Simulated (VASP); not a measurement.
# MgAl2C2 (P-3m1) in VASP: further runs, part 2 of 2

VASP 6.6.1. Earlier steps stand in the parts before.

**5. Single point, PBE**

The input, INCAR:

```
SYSTEM = MgAl2C2
ADDGRID = .FALSE. ; ALGO = Normal
EDIFF = 1E-6 ; ENCUT = 520
GGA = PE ; ISIF = 2
ISMEAR = 1 ; LASPH = .TRUE.
LCHARG = .FALSE. ; LREAL = .FALSE.
LWAVE = .FALSE. ; NBANDS = 16
NELM = 100 ; PREC = Accurate
SIGMA = 0.1
```

The input, KPOINTS:

```
k-points
0
G
  7 7 4
  0 0 0
```

The input, POSCAR:

```
MgAl2C2
1.0
    3.3770000000      0.0000000000      0.0000000000
   -1.6885000000      2.9245677886      0.0000000000
    0.0000000000      0.0000000000      5.8170000000
Al Mg C
2 1 2
Direct
    0.6666666667      0.3333333333      0.6227000000
    0.3333333333      0.6666666667      0.3773000000
    0.0000000000      0.0000000000      0.0000000000
    0.6666666667      0.3333333333      0.2654000000
    0.3333333333      0.6666666667      0.7346000000
```

Launch:

```
cat potpaw_PBE.64/Al/POTCAR potpaw_PBE.64/Mg/POTCAR potpaw_PBE.64/C_s/POTCAR > POTCAR
mpirun -np 1 vasp_std > vasp.out
```

It took 25 s on 1 thread of Intel Xeon Platinum 8488C (Sapphire Rapids), shared host; peak memory 0.19 GiB.

The run converged, but some of its settings lie outside the range that counts as converged, so its numbers aren't taken as properties of the crystal.

What came out:

| Quantity | Value |
| --- | --- |
| Free energy | -27.2970 eV |
| Pressure | 2.8 GPa |
| Largest force | 3.084 eV/Å |
| Band gap on the k mesh | 1.66 eV, indirect (least direct gap 2.57 eV) |

Caveat: an odd mesh through Γ misses points on the zone boundary, where band edges often lie; forces of over 1 eV/Å show positions far from the minimum, so gaps and moduli don't describe the material at rest.

**6. Single point, PBE**

INCAR is that of step 5.

KPOINTS is that of step 5.

The input, POSCAR:

```
MgAl2C2
1.0
    3.3770000000      0.0000000000      0.0000000000
   -1.6885000000      2.9245677886      0.0000000000
    0.0000000000      0.0000000000      5.8170000000
Al Mg C
2 1 2
Direct
    0.6232540000      0.3311400000      0.6310950000
    0.3597440000      0.6662180000      0.3878780000
   -0.0133950000     -0.0235380000     -0.0070870000
    0.6544170000      0.3594170000      0.2848510000
    0.3284760000      0.6772230000      0.7309470000
```

Potentials or basis: VASP PAW PBE potentials, release 64 (Al, Mg, C_s).

Launch:

```
cat potpaw_PBE.64/Al/POTCAR potpaw_PBE.64/Mg/POTCAR potpaw_PBE.64/C_s/POTCAR > POTCAR
mpirun -np 1 vasp_std > vasp.out
```

OUTCAR:

```text
SYSTEM = MgAl2C2
   EDIFF = 1E-6
   ENCUT = 520
   GGA = PE
   ISIF = 2
   ISMEAR = 1
   LASPH = .TRUE.
   LREAL = .FALSE.
   NELM = 100
   PREC = Accurate

 Found     99 irreducible k-points:

 Following reciprocal coordinates:
            Coordinates               Weight
  0.000000  0.000000  0.000000      1.000000
  0.142857 -0.000000  0.000000      2.000000
  0.000000  0.142857  0.000000      2.000000
 -0.142857  0.142857  0.000000      2.000000
  0.285714  0.000000  0.000000      2.000000
  0.000000  0.285714  0.000000      2.000000
   k-points           NKPTS =     99   k-points in BZ     NKDIM =     99   number of bands    NBANDS=     16
   number of dos      NEDOS =    301   number of ions     NIONS =      5
   total plane-waves  NPLWV =  37632
   dimension x,y,z NGX =    28 NGY =   28 NGZ =   48
   dimension x,y,z NGXF=    56 NGYF=   56 NGZF=   96
   ions per type =               2   1   2
   NGX,Y,Z   is equivalent  to a cutoff of  13.78, 13.78, 13.72 a.u.
   NGXF,Y,Z  is equivalent  to a cutoff of  27.57, 27.57, 27.44 a.u.
 SYSTEM =  MgAl2C2
   PREC   = accura    normal or accurate (medium, high low for compatibility)
   ISTART =      0    job   : 0-new  1-cont  2-samecut
   ICHARG =      2    charge: 1-file 2-atom 10-const
   ISPIN  =      1    spin polarized calculation?
   LNONCOLLINEAR =      F non collinear calculations
   LSORBIT =      F    spin-orbit coupling
   LASPH  =      T    aspherical Exc in radial PAW
   ENCUT  =  520.0 eV  38.22 Ry    6.18 a.u.   6.28  6.28 10.82*2*pi/ulx,y,z
[... 56 lines left out ...]
 Fermi energy:         7.1694588805

 k-point     1 :       0.0000    0.0000    0.0000
  band No.  band energies     occupation
      1      -6.6474      2.00000
      2      -3.7447      2.00000
      3       0.5411      2.00000
      4       5.4192      2.00000
      5       6.0425      2.00000
      6       6.1171      2.00000
[... 91 lines left out ...]
      3       1.6741      2.00000
      4       2.0327      2.00000
      5       3.8580      2.00000
      6       4.7351      2.00000
[... 8 lines left out ...]
     15      16.2417      0.00000
     16      16.2980      0.00000

 [... further k-points ...]
[... 5 lines left out ...]
  --------------------------------------------------------------------------------------
  -------------------------------------------------------------------------------------
  Total        3.4914296      2.4197282      2.9944062     -3.2172327      0.2614339      0.3077944
  in kB       97.3693014     67.4815974     83.5082689    -89.7224731      7.2908928      8.5837990
  external PRESSURE =      82.7863892 kB  Pullay stress =       0.0000000 kB

 VOLUME and BASIS-vectors are now :
 -----------------------------------------------------------------------------
  energy-cutoff  :      520.00
  volume of cell :       57.45
      direct lattice vectors                 reciprocal lattice vectors
     3.377000000  0.000000000  0.000000000     0.296120817  0.170965434  0.000000000
    -1.688500000  2.924567789  0.000000000     0.000000000  0.341930867  0.000000000
     0.000000000  0.000000000  5.817000000     0.000000000  0.000000000  0.171909919

 POSITION                                       TOTAL-FORCE (eV/Angst)
 -----------------------------------------------------------------------------------
      1.54560      0.96844      3.67108         2.347536     -0.080934      2.769282
      0.08995      1.94840      2.25629        -3.596753      1.442920     -3.763644
      1.68301      2.85573      5.77577        -0.074590      0.141108      0.742344
      1.60309      1.05114      1.65698         1.979251     -1.258467     -0.368514
     -0.03423      1.98058      4.25192        -0.655444     -0.244627      0.620532
 -----------------------------------------------------------------------------------
    total drift:                               -0.000194      0.000472     -0.000122

  FREE ENERGIE OF THE ION-ELECTRON SYSTEM (eV)
  ---------------------------------------------------
  free  energy   TOTEN  =       -26.8098819187 eV

  energy  without entropy=      -26.8101288862  energy(sigma->0) =      -26.80996424
```

It took 75 s on 1 thread of Intel Xeon Platinum 8488C (Sapphire Rapids), shared host; peak memory 0.24 GiB.

The run converged, but some of its settings lie outside the range that counts as converged, so its numbers aren't taken as properties of the crystal.

What came out:

* Free energy: -26.8099 eV
* Pressure: 8.3 GPa
* Largest force: 5.402 eV/Å
* Band gap on the k mesh: 1.42 eV, indirect (least direct gap 2.40 eV)

Caveat: an odd mesh through Γ misses points on the zone boundary, where band edges often lie.
